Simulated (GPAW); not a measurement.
Crystal: NbRh.

```xyz
4
Lattice="4.5100 0.0000 0.0000 0.0000 2.8130 0.0000 0.0000 0.0000 4.8080" Properties=species:S:1:pos:R:3 pbc="T T T"
Rh    3.3825    1.4065    1.5770
Rh    1.1275    1.4065    3.2310
Nb    3.3825    0.0000    3.9329
Nb    1.1275    0.0000    0.8751
```

| Item | Value |
| --- | --- |
| Program | GPAW 26.7.0 |
| Task | relaxation of cell and atoms |
| Functional | PBE |
| Dispersion | D3(BJ) |
| Potentials or basis | GPAW PAW data sets (gpaw-data 1.2.1) |
| Cutoff | 600 eV |
| Basis | pw |
| k mesh | 4 × 6 × 4 |
| Occupations | fermi-dirac, width 0.05 eV |
| Spin | no spin polarisation |

At the start: pressure 2.1 GPa; volume 15.25 Å³/atom.

**Question.** How do energy, volume and symmetry change on relaxing?

**Answer.** Over 23 steps the energy falls by 19.0 meV/atom and the volume is 15.43 Å³/atom (+1.2 %); space group Pmma (No. 51, to 0.05 Å).

Step by step:
| step | energy change (eV) | largest force (eV/Å) | pressure (GPa) | volume (Å³) |
| --- | --- | --- | --- | --- |
| 1 | 0.0000 | 0.6979 | 2.11 | 61.00 |
| 2 | -0.0141 | 0.6052 | 1.75 | 61.09 |
| 3 | -0.0362 | 0.4397 | 1.13 | 61.26 |
| 4 | -0.0574 | 0.2342 | 0.42 | 61.47 |
| 5 | -0.0708 | 0.1715 | -0.19 | 61.70 |
| 6 | -0.0739 | 0.1519 | -0.55 | 61.88 |
| 7 | -0.0741 | 0.1468 | -0.53 | 61.87 |
| 8 | -0.0744 | 0.1361 | -0.49 | 61.86 |
| 9 | -0.0748 | 0.1202 | -0.43 | 61.84 |
| 10 | -0.0752 | 0.1002 | -0.34 | 61.82 |
| 11 | -0.0755 | 0.0763 | -0.25 | 61.79 |
| 12 | -0.0758 | 0.0502 | -0.14 | 61.77 |
| 13 | -0.0759 | 0.0226 | -0.03 | 61.74 |
| 14 | -0.0759 | 0.0325 | 0.08 | 61.70 |
| 15 | -0.0759 | 0.0321 | 0.08 | 61.70 |
| 16 | -0.0759 | 0.0313 | 0.08 | 61.71 |
| 17 | -0.0759 | 0.0304 | 0.08 | 61.71 |
| 18 | -0.0759 | 0.0291 | 0.07 | 61.71 |
| 19 | -0.0759 | 0.0275 | 0.06 | 61.71 |
| 20 | -0.0759 | 0.0257 | 0.06 | 61.71 |
| 21 | -0.0759 | 0.0236 | 0.05 | 61.71 |
| 22 | -0.0759 | 0.0210 | 0.04 | 61.71 |
| 23 | -0.0759 | 0.0180 | 0.03 | 61.72 |

Final structure:
```
Rh Nb
1.0
     4.50253    0.00000    0.00000
     0.00000    2.80552    0.00000
     0.00000    0.00000    4.88570
Rh Nb
2 2
Direct
  0.75000 0.50000 0.31481
  0.25000 0.50000 0.68519
  0.75000 0.00000 0.80861
  0.25000 0.00000 0.19139
```

Caveat: the k mesh is coarse (spacing up to 0.37 Å⁻¹), so the values aren't converged; the real-space grid changes only in steps as the cell moves; pairwise dispersion overbinds metals, which lowers pressure and volume.

Cost: the PBE+D3(BJ) cell relaxation behind this (4 atoms in its input) took 22 min of wall time on one thread of Arm Neoverse V1. The host was shared with other jobs.
